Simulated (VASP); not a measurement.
**Te2Pd (Merenskyite): equation of state with PBE**

The system is Te2Pd (Merenskyite).

```
CELL_PARAMETERS angstrom
4.03650 0.00000 0.00000
-2.01825 3.49571 0.00000
0.00000 0.00000 5.12620
ATOMIC_POSITIONS crystal
Te 0.66667 0.33333 0.75000
Te 0.33333 0.66667 0.25000
Pd 0.00000 0.00000 0.00000
```

```yaml
Program: VASP 6.6.1
Task: equation of state
Functional: PBE
Potentials_or_basis: VASP PAW PBE potentials, release 64 (Te, Pd)
Cutoff: 520 eV
k_mesh: 8 × 8 × 5
Occupations: fermi-dirac, width 0.05 eV
Spin: no spin polarisation
```

| Quantity | Value |
| --- | --- |
| Equilibrium volume | 25.90 Å³/atom (rough: see the caveat) |
| Bulk modulus at fixed shape and positions | 79 GPa (rough) |

Energy against volume, from the lowest point:
```tsv
volume (Å³/atom)	energy (meV/atom)
22.664	128.45
23.147	88.88
23.629	57.66
24.111	33.92
24.593	16.86
25.075	5.76
25.558	0.00
```

All runs of the series together: 9.8 min on 1 thread of AMD EPYC 7R43 64-Core Processor (Zen 3) (shared host).

Caveat: the minimum lies near or beyond the end of the volumes run; the cell was scaled at fixed shape and fractional positions, which overstates the stiffness of a crystal with free parameters, most of all of layers and chains. Spin-orbit coupling is left out, which matters for the levels of Te.
